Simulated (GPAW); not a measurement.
Set up this calculation in GPAW 26.7.0, as a Python script.

| Property | Result |
| --- | --- |
| Task | single point |
| Functional | PBE |
| Potentials or basis | GPAW PAW data sets (gpaw-data 1.2.1) |
| Cutoff | 600 eV |
| Basis | pw |
| k mesh | 8 × 8 × 8 |
| Occupations | fermi-dirac, width 0.05 eV |
| Spin | no spin polarisation |
| Maxiter | 150 |

The structure of HgS lies in HgS.cif:

```cif
data_HgS
_cell_length_a 3.94673771
_cell_length_b 3.94673771
_cell_length_c 3.94673771
_cell_angle_alpha 60.00000000
_cell_angle_beta 60.00000000
_cell_angle_gamma 60.00000000
_space_group_name_H-M_alt 'P1'
_space_group_name_Hall 'P 1'
_space_group_IT_number 1
loop_
_space_group_symop_operation_xyz
'x,y,z'
loop_
_atom_site_label
_atom_site_type_symbol
_atom_site_symmetry_multiplicity
_atom_site_Wyckoff_symbol
_atom_site_fract_x
_atom_site_fract_y
_atom_site_fract_z
_atom_site_occupancy
Hg1 Hg 1 a 0.0000000000 0.0000000000 0.0000000000 1
S1 S 1 a 0.5000000000 0.5000000000 0.5000000000 1
```

Measurements of this composition are mostly on another form, of space group No. 152.

These files were run (other wordings do the same):

run.py

```python
from ase.io import read
from gpaw import PW
from gpaw.dft import DFT

atoms = read('HgS.cif')

dft = DFT(atoms,
          mode=PW(600),
          xc='PBE',
          kpts={'size': (8, 8, 8), 'gamma': True},
          occupations={'name': 'fermi-dirac', 'width': 0.05},
          nbands=18,
          convergence={'density': 1e-05, 'energy': 1e-05},
          maxiter=150,
          txt='gpaw.txt')
print(f'Energy: {dft.calculate_energy():.6f} eV')
print('Forces (eV/A):')
print(dft.calculate_forces().round(4))
print('Stress (eV/A^3):', dft.calculate_stress().round(6))
dft.write_gpw_file('gs.gpw')
```

Potentials or basis: GPAW PAW data sets (gpaw-data 1.2.1), pw.

Launch:

```console
$ OMP_NUM_THREADS=1 python run.py
```

It gave:

```
Pressure               : -0.2 GPa
Band gap on the k mesh : none (metal or under the smearing width)
```

Run time: 17 s on 1 thread of Arm Neoverse V1, with other jobs on the host, peak memory 0.16 GiB.
